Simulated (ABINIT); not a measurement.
**YAs in ABINIT: convergence with pawecutdg**

YAs:

```
CELL_PARAMETERS angstrom
0.00000 2.90500 2.90500
2.90500 0.00000 2.90500
2.90500 2.90500 0.00000
ATOMIC_POSITIONS crystal
Y 0.50473 0.50111 0.50396
As 0.00896 0.00223 0.99823
```

The cell isn't the ideal one: atoms moved at random, drawn with an rms of 0.05 Å.

| Quantity | Value |
| --- | --- |
| Program | ABINIT 10.8.3 (patched build) |
| Task | single point |
| Functional | PBE |
| Potentials or basis | JTH PAW PBE v2.0 |
| Cutoff | 435 eV |
| k mesh | 8 × 8 × 8 |
| Occupations | gaussian, width 0.1 eV |
| Spin | no spin polarisation |

These are the settings of the first run; the series varies pawecutdg, with any setting tied to it.

Hardware: 1 thread of Intel(R) Xeon(R) Platinum 8259CL CPU @ 2.50GHz (Skylake/Cascade Lake) (shared host).

Question: The values tried are 16.5, 19.2, 24, 28.8, 35.2, 43.2, 52.8, loosest first. From which on does the energy stay within 1 meV/atom of the tightest run that finished?

Answer: From 24 on.

```
pawecutdg  energy less the tightest run, at zero smearing (meV/atom)  pressure (GPa)  SCF cycles  CPU time (s)  peak memory (GiB)
     16.5                                                       0.87            0.51          10           180               0.22
     19.2                                                      -2.36            0.46          10           180               0.22
       24                                                      -0.34            0.59          10           180               0.23
     28.8                                                      -0.54            0.47          10           180               0.23
     35.2                                                      -0.01            0.53          10           180               0.24
     43.2                                                      -0.31            0.51          10           180               0.24
     52.8                                                       0.00            0.49          11           200               0.26
```

Against the tightest run, the pressure stays within 0.1 GPa from 16.5 on. The tightest run that finished is the yardstick and may itself not be fully converged.
